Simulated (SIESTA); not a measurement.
InGaP2:

```
CELL_PARAMETERS angstrom
2.02737 1.17050 6.63434
-2.02737 1.17050 6.63434
0.00000 -2.34101 6.63434
ATOMIC_POSITIONS crystal
In 0.49975 0.49975 0.49975
Ga 0.99978 0.99978 0.99978
P 0.37004 0.37004 0.37004
P 0.88043 0.88043 0.88043
```

The cell comes from a database or a generator and needn't be the stable form of this composition.

Base run:

| Quantity | Value |
| --- | --- |
| Program | SIESTA 5.4.2 |
| Functional | PBE |
| Potentials or basis | PseudoDojo 0.4 standard (PBE files) |
| Basis | DZP (energy shift 0.003 Ry; two zetas on semicore shells) |
| Grid cutoff | 800 Ry |
| Energy shift | 0.003 Ry |
| k mesh | 8 × 8 × 8 |
| Occupations | fermi-dirac, width 0.05 eV |
| Spin | no spin polarisation |

Its results: band gap on the k mesh 0.62 eV, direct; pressure 0.3 GPa; largest force 0.077 eV/Å.

Question: The run is repeated on the same cell with these changes: functional from PBE to PBEsol; potentials or basis from PseudoDojo 0.4 standard (PBE files) to PseudoDojo 0.4 standard (PBEsol files). What comes out?

Answer: Band gap on the k mesh 0.56 eV, direct; pressure -2.3 GPa; largest force 0.078 eV/Å.

Caveats: spin-orbit coupling is left out, which moves the levels of the heavy elements; the basis of atomic orbitals isn't converged, which shifts pressures, moduli and gaps.

Wall time of the runs with 4 atoms in the input: PBEsol band structure, 9.2 min; PBE single point, 9.8 min. They ran on one thread of Arm Neoverse V1. Launch command of the longer: `siesta InGaP2.fdf > InGaP2.out 2>&1`. The times give a sense of scale, and aren't a controlled comparison. The hosts were shared with other jobs.
